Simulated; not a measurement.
**Y₃Mg: iterations to self-consistency**

Computed with an electronic-structure code, DFT PBE, scalar-relativistic, plane waves, PAW.

```xyz
4
Lattice="0.0000 3.9185 3.9185 3.9185 0.0000 3.9185 3.9185 3.9185 0.0000" Properties=species:S:1:pos:R:3 pbc="T T T"
Y     3.9185    3.9185    3.9185
Y     1.9593    1.9593    1.9593
Y     5.8778    5.8778    5.8778
Mg    0.0000    0.0000    0.0000
```

```
plane-wave cutoff : 420 eV
Γ-centred k-mesh  : 10×10×10
occupation rule   : Gaussian smearing, 0.1 eV
spin treatment    : unpolarised
```

Each run starts from superposed atomic densities and uses Broyden mixing with its automatic preconditioner, at most 120 iterations and the default threshold on the density residual; only the length of the Broyden history differs.

```
length of the Broyden history iterations converged density residual (eV) at iterations 1, 3, 5
                            2           9        yes                          0.34 0.0079 3.3e-05
                            3           8        yes                          0.34 0.0079 4.4e-05
                            5           8        yes                          0.34 0.0079 4.4e-05
                            8           8        yes                          0.34 0.0079 4.4e-05
```

Timing: 4 timed runs behind this (PBE single point; inputs of 4 atoms) needed 3.8 to 4.2 s of wall time each, on 2 threads (processor not recorded). The program was a development build.
